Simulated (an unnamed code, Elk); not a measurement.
**Core levels of HgPd**

```
Hg Pd
1.0
     3.06139    0.00000    0.00000
     0.00000    3.06139    0.00000
     0.00000    0.00000    3.77477
Hg Pd
1 1
Direct
  0.00000 0.00000 0.00000
  0.50000 0.50000 0.50000
```

Atom numbers follow the list: Hg1, Pd2.

Structure from Materials Project entry mp-2685 (possibly hypothetical), not relaxed further.

Spin polarisation is left out, and whether a magnetic state lies lower isn't shown here.

Method: Elk 11.2.3 with local patches, DFT, PBE, all-electron APW+lo, Dirac cores, scalar-relativistic bands.

The runs use a Γ-centred 9×9×8 k mesh, Fermi–Dirac smearing of 0.0272 eV, R·Kmax = 8 on the mean sphere radius, lmax = 10, no spin polarisation; the unnamed code's LAPW agrees with Elk's plain run of this crystal in finding no gap (where the two part, Elk's levels and gaps are left out).

Levels are Kohn–Sham eigenvalues in eV below the Fermi level. Cores are solved by the Dirac equation on point nuclei, without Breit or QED terms; the bands are scalar-relativistic. These are initial-state values: measured binding energies are usually larger (except deep s levels of the heaviest atoms), while splittings and shifts carry over better.

Hg1 (sphere radius 2.59 bohr, 78.51 e inside): 1s 83047.1, 2s 14704.5, 2p1/2 14105.4, 2p3/2 12157.3, 3s 3487.2, 3p1/2 3218.0, 3p3/2 2786.5, 3d3/2 2342.0, 3d5/2 2249.5, 4s 764.87, 4p1/2 649.53, 4p3/2 545.32, 4d3/2 357.14, 4d5/2 337.71, 4f5/2 95.56, 4f7/2 91.36, 5s 115.27

(1) List the core levels of Pd2.

(2) What are the spin–orbit splittings of the core shells of Hg1?

Shifts from these values (positive: deeper below the Fermi level) under changes of the run:

```csv
change,Hg1 1s (eV),Hg1 5s (eV),Pd2 1s (eV),Pd2 3d5/2 (eV)
functional revPBE,+1.97,0.00,+1.04,-0.03
volume scaled by 1.02,-0.05,-0.06,-0.05,-0.05
functional PBEsol,-28.96,-0.01,-13.76,+0.03
```

Results:

(1) 1s 24152.3, 2s 3524.8, 2p1/2 3269.4, 2p3/2 3110.0, 3s 634.81, 3p1/2 534.00, 3p3/2 506.21, 3d3/2 327.78, 3d5/2 322.24.

(2) 2p 1948.1 eV, 3p 431.5 eV, 3d 92.5 eV, 4p 104.2 eV, 4d 19.4 eV, 4f 4.2 eV.

Wall time of the runs with 2 atoms in the input: unnamed code, 1.8 min. They ran on one thread of Arm Neoverse N1 (where recorded). The times give a sense of scale. Some hosts were shared, and the unnamed code was a development build.
